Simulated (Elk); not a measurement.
# Core levels of Cs$_{3}$Bi

```yaml
crystal:
  lattice:
    - [0.00000, 4.69659, 4.69659]
    - [4.69659, 0.00000, 4.69659]
    - [4.69659, 4.69659, 0.00000]
  atoms:
    - { symbol: Cs, position: [0.25000, 0.25000, 0.25000] }
    - { symbol: Cs, position: [0.75000, 0.75000, 0.75000] }
    - { symbol: Cs, position: [0.50000, 0.50000, 0.50000] }
    - { symbol: Bi, position: [0.00000, 0.00000, 0.00000] }
```

Atoms are numbered in the order listed.

Structure from Materials Project entry mp-635413 (possibly hypothetical), not relaxed further.

All numbers below come from DFT, PBE, all-electron APW+lo, Dirac cores, scalar-relativistic bands in Elk 11.2.3 with local patches.

Numerical set-up: a Γ-centred 6×6×6 k mesh, Fermi–Dirac smearing of 0.0272 eV, R·Kmax = 8 on the mean sphere radius, lmax = 10, no spin polarisation; Elk's stock basis has no local orbital for empty d or f shells, so empty levels can lie too high; no run of a second program bears this one out, and levels, gaps and moments can depend on Elk's basis and start.

Levels are Kohn–Sham eigenvalues in eV below the valence-band top. Cores are solved by the Dirac equation on point nuclei, without Breit or QED terms; the bands are scalar-relativistic. These are initial-state values: measured binding energies are usually larger (except deep s levels of the heaviest atoms), while splittings and shifts carry over better.

Cs1 (sphere radius 2.80 bohr, 53.03 e inside): 1s 35768.3, 2s 5605.3, 2p1/2 5272.8, 2p3/2 4920.5, 3s 1162.15, 3p1/2 1023.34, 3p3/2 955.82, 3d3/2 712.03, 3d5/2 697.70, 4s 215.98, 4p1/2 166.17, 4p3/2 152.40
Bi4 (sphere radius 2.80 bohr, 81.25 e inside): 1s 90516.9, 2s 16243.5, 2p1/2 15603.7, 2p3/2 13283.5, 3s 3915.9, 3p1/2 3627.3, 3p3/2 3107.8, 3d3/2 2636.3, 3d5/2 2526.2, 4s 894.09, 4p1/2 768.72, 4p3/2 640.68, 4d3/2 437.13, 4d5/2 413.24, 4f5/2 149.11, 4f7/2 143.62, 5s 151.23, 5p1/2 107.81, 5p3/2 83.16

Problem. List the core levels of Cs3.

Solution. 1s 35769.2, 2s 5606.2, 2p1/2 5273.7, 2p3/2 4921.5, 3s 1163.06, 3p1/2 1024.24, 3p3/2 956.72, 3d3/2 712.94, 3d5/2 698.60, 4s 216.88, 4p1/2 167.07, 4p3/2 153.30.

Problem. What are the spin–orbit splittings of the core shells of Bi4?

Solution. 2p 2320.2 eV, 3p 519.5 eV, 3d 110.1 eV, 4p 128.0 eV, 4d 23.9 eV, 4f 5.5 eV, 5p 24.7 eV.

Time and hardware: the Elk run behind this (4 atoms in its input) took 2.3 min of wall time on one thread (processor not recorded).
